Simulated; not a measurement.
# RhCl3: the cost of one run

Computed with an electronic-structure code (DFT LDA+U (U_eff = 2 eV on Rh d), plane waves, PAW, unless a step's input says otherwise).

### Step 1. The structure to begin with

The structure is monoclinic, space group C2/m (No. 12). The conventional cell has a = 5.950 Å, b = 10.300 Å, c = 6.030 Å, α = 90.00°, β = 109.20°, γ = 90.00°. Around Rh (site symmetry 2) lie 6 Cl at 2.29 to 2.31 Å. Around Cl (site symmetry m) lie 2 Rh at 2.31 Å. Around Cl (site symmetry 1) lie 2 Rh at 2.29 to 2.30 Å.

Structure file:

```cif
data_structure
_symmetry_space_group_name_H-M 'P 1'
_symmetry_Int_Tables_number 1
_cell_length_a 5.9475
_cell_length_b 5.9475
_cell_length_c 6.0300
_cell_angle_alpha 99.468
_cell_angle_beta 99.468
_cell_angle_gamma 119.973
_cell_volume 174.50
loop_
_atom_site_label
_atom_site_type_symbol
_atom_site_fract_x
_atom_site_fract_y
_atom_site_fract_z
_atom_site_occupancy
Rh1 Rh 0.83300 0.16700 0.00000 1
Rh2 Rh 0.16700 0.83300 0.00000 1
Cl1 Cl 0.22600 0.22600 0.21900 1
Cl2 Cl 0.77400 0.77400 0.78100 1
Cl3 Cl 0.07500 0.42500 0.78100 1
Cl4 Cl 0.57500 0.92500 0.21900 1
Cl5 Cl 0.92500 0.57500 0.21900 1
Cl6 Cl 0.42500 0.07500 0.78100 1
```

Magnetic order typed: opposed in the cell.

An earlier series on this cell reached its lowest free state from «random orbitals: single harmonics, first filling», perhaps among other starts (it ended without moments).

### Step 2. Random orbitals: single harmonics, second filling

Contents of input.yaml:

```yaml
crystal:
  lattice:
    - [2.97500015, -5.15000026, 0.0]
    - [2.97500015, 5.15000026, 0.0]
    - [-1.9830701, 0.0, 5.69459028]
  atoms:
    - { symbol: Rh, position: [0.833, 0.167, 0.0], spin: 0.3 }
    - { symbol: Rh, position: [0.167, 0.833, 0.0], spin: -0.3 }
    - { symbol: Cl, position: [0.226, 0.226, 0.219] }
    - { symbol: Cl, position: [0.774, 0.774, 0.781] }
    - { symbol: Cl, position: [0.075, 0.425, 0.781] }
    - { symbol: Cl, position: [0.575, 0.925, 0.219] }
    - { symbol: Cl, position: [0.925, 0.575, 0.219] }
    - { symbol: Cl, position: [0.425, 0.075, 0.781] }
basis:
  ecutwfc: 420
  ecutrho_ratio: 4
kpoints:
  mp_grid: { grid: [4, 4, 4] }
hamiltonian:
  xc: lda
  hubbard:
    sites:
      - { site: 0, l: d, u_eff: 2.0, starting_ns: [{ spin: up, occupation_matrix: s0up }, { spin: down, occupation_matrix: s0down }] }
      - { site: 1, l: d, u_eff: 2.0, starting_ns: [{ spin: up, occupation_matrix: s1up }, { spin: down, occupation_matrix: s1down }] }
    occupation_matrices:
      s0up:
        matrix:
          - [0.97, 0.0, 0.0, 0.0, 0.0]
          - [0.0, 0.97, 0.0, 0.0, 0.0]
          - [0.0, 0.0, 0.02, 0.0, 0.0]
          - [0.0, 0.0, 0.0, 0.97, 0.0]
          - [0.0, 0.0, 0.0, 0.0, 0.02]
      s0down:
        matrix:
          - [0.97, 0.0, 0.0, 0.0, 0.0]
          - [0.0, 0.02, 0.0, 0.0, 0.0]
          - [0.0, 0.0, 0.97, 0.0, 0.0]
          - [0.0, 0.0, 0.0, 0.02, 0.0]
          - [0.0, 0.0, 0.0, 0.0, 0.97]
      s1up:
        matrix:
          - [0.97, 0.0, 0.0, 0.0, 0.0]
          - [0.0, 0.02, 0.0, 0.0, 0.0]
          - [0.0, 0.0, 0.97, 0.0, 0.0]
          - [0.0, 0.0, 0.0, 0.02, 0.0]
          - [0.0, 0.0, 0.0, 0.0, 0.97]
      s1down:
        matrix:
          - [0.97, 0.0, 0.0, 0.0, 0.0]
          - [0.0, 0.97, 0.0, 0.0, 0.0]
          - [0.0, 0.0, 0.02, 0.0, 0.0]
          - [0.0, 0.0, 0.0, 0.97, 0.0]
          - [0.0, 0.0, 0.0, 0.0, 0.02]
    ns_hold: until_converged
scf:
  occupations: { method: gaussian, width: 0.05 }
  lower_state_search: "off"
  max_iter: 150
output:
  forces: true
  stress: true
  eigenvalues: true
  populations: true
  hubbard: { sites: [{ site: 0, l: d }, { site: 1, l: d }] }
magnetization:
  spin_polarized: true
```

The typed matrices put 0.97 on the chosen orbitals and 0.02 on the others, and are held until the SCF converges, then released.

The run is started by

```
dft run input.yaml --threads 4 --pin off --max-ram 6144MiB --backend cpu --events-out ev --progress --plain --runs-dir out
```

**Question.** How long does this run take on 4 threads of Arm Neoverse V2, shared host, and how much memory does it need?

About 21 s, with a peak of 0.68 GiB.
